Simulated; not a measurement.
# SiO2: band structure with BLYP

SiO2:

```
Si O
1.0
     4.91656    0.00000    0.00000
    -2.45828    4.25786    0.00000
     0.00000    0.00000    5.43163
Si O
3 6
Direct
  0.46880 0.00000 0.66667
  0.53120 0.53120 0.00000
  0.00000 0.46880 0.33333
  0.73144 0.14454 0.45218
  0.85546 0.58690 0.11885
  0.41310 0.26856 0.78551
  0.26856 0.41310 0.21449
  0.58690 0.85546 0.88115
  0.14454 0.73144 0.54782
```

The cell comes from a database or a generator and needn't be the stable form of this composition.

```
Program                             : unnamed code
Task                                : band structure
Functional                          : BLYP
Potentials or basis                 : built-in PAW
Cutoff                              : 420 eV (not typed: the program's choice for these potentials)
k mesh                              : 6 × 6 × 5
Occupations                         : fermi-dirac, width 0.05 eV
Spin                                : no spin polarisation
Path                                : [["G", "M", "K", "G", "A", "L", "H", "A"], ["L", "M"], ["K", "H"]]
Points for each segment of the path : 10
```

```
Pressure                : 7.0 GPa
Largest force           : 0.268 eV/Å
Band gap on the k mesh  : 6.01 eV, indirect (least direct gap 6.31 eV)
Band gap along the path : 6.01 eV, indirect (least direct gap 6.29 eV)
```

Forces in eV/Å, atoms in the order of the input:
```
Si   0.020  0.000  0.000
Si  -0.010 -0.017  0.000
Si  -0.010  0.017  0.000
O    0.121 -0.194 -0.140
O    0.108  0.202 -0.140
O   -0.229 -0.008 -0.140
O    0.108 -0.202  0.140
O    0.121  0.194  0.140
O   -0.229  0.008  0.140
```

Stress tensor (GPa, compression positive):
```
7.07 0.00 0.00
0.00 7.07 0.00
0.00 0.00 6.95
```

Levels at the corners of the path, in eV from the valence-band top:
```
point  band 22  band 23  band 24  band 25  band 26  band 27
    Γ    -0.67    -0.30    -0.30     6.01     9.39     9.39
    M    -0.75    -0.27    -0.03     8.27     9.00     9.74
    K    -0.42    -0.42     0.00     8.93     8.93     9.43
    Γ    -0.67    -0.30    -0.30     6.01     9.39     9.39
    A    -0.21    -0.21    -0.09     7.94     7.94     9.15
    L    -0.83    -0.58    -0.18     8.91     9.39     9.70
    H    -0.75    -0.56    -0.56     8.99     9.82     9.82
    A    -0.21    -0.21    -0.09     7.94     7.94     9.15
    L    -0.83    -0.58    -0.18     8.91     9.39     9.70
    M    -0.75    -0.27    -0.03     8.27     9.00     9.74
    K    -0.42    -0.42     0.00     8.93     8.93     9.43
    H    -0.75    -0.56    -0.56     8.99     9.82     9.82
```

Run time: 9.7 s on 4 threads of Arm Neoverse V2 (shared host), peak memory 0.54 GiB.

Caveat: the pressure holds a Pulay correction of +0.8 GPa for the finite cutoff; the PAW data sets come from PBE, with cores solved anew for the run's functional, which leaves a small shift of forces and pressure.
